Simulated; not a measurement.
Stress against strain in TlBiS2

```
CELL_PARAMETERS angstrom
2.05205 1.18475 7.29067
-2.05205 1.18475 7.29067
0.00000 -2.36950 7.29067
ATOMIC_POSITIONS crystal
Tl 0.50000 0.50000 0.50000
Bi 0.00000 0.00000 0.00000
S 0.26240 0.26240 0.26240
S 0.73760 0.73760 0.73760
```

Atom numbers follow the list: Tl1, Bi2, S3, S4.

The cell is a measured one (Crystallography Open Database entry 2209681); the temperature and pressure of the measurement aren't taken into account, and nothing was relaxed.

No spin–orbit coupling, which matters for the heavy atoms here.

Computed with an electronic-structure code, DFT, PBEsol, all-electron LAPW, scalar-relativistic.

Settings: a Γ-centred 8×8×8 k mesh, Fermi–Dirac smearing of 0.03 eV, basis error target 1 meV/atom, no spin polarisation.

The strain is applied along the Cartesian axes of the cell as listed (the other components stay zero). Fractional coordinates are held (clamped ions).

σ is the change of stress from the unstrained cell, whose pressure is -0.59 GPa (positive in compression); in σ tension is positive, so slopes are stress–strain coefficients at that pressure.

Only quantities that a quadratic follows smoothly over the whole series are listed; rougher ones are left out.

```csv
εzz,σzz (GPa),σxx (GPa)
-0.0200,-1.56,-0.92
-0.0100,-0.77,-0.44
0.0000,0.00,0.00
0.0200,1.50,0.80
```

Fit the series and read off the stiffness at zero strain.

Least-squares fits y = p0 + p1 x + p2 x² to the rows give σzz (GPa): p1 = 76.5, p2 = -77; σxx (GPa): p1 = 43, p2 = -150. So C33 = 76 GPa and C13 = 43 GPa, for these axes.

One run, at εzz = 0.0100, is withheld. Predict its row.

The fits give 0.76, 0.42; the run gave 0.76, 0.41.

Time and hardware: 5 timed runs behind this (inputs of 4 atoms) took 35 s to 2 min of wall time each (median 37 s), on one thread of Arm Neoverse V2 or Intel Xeon 6975P-C (Granite Rapids). Launch command: `dft run input.yaml --threads 1 --pin off --max-ram 4096MiB --backend cpu --events-out ev --progress --plain --runs-dir out`. The hosts were shared, and the program was a development build.
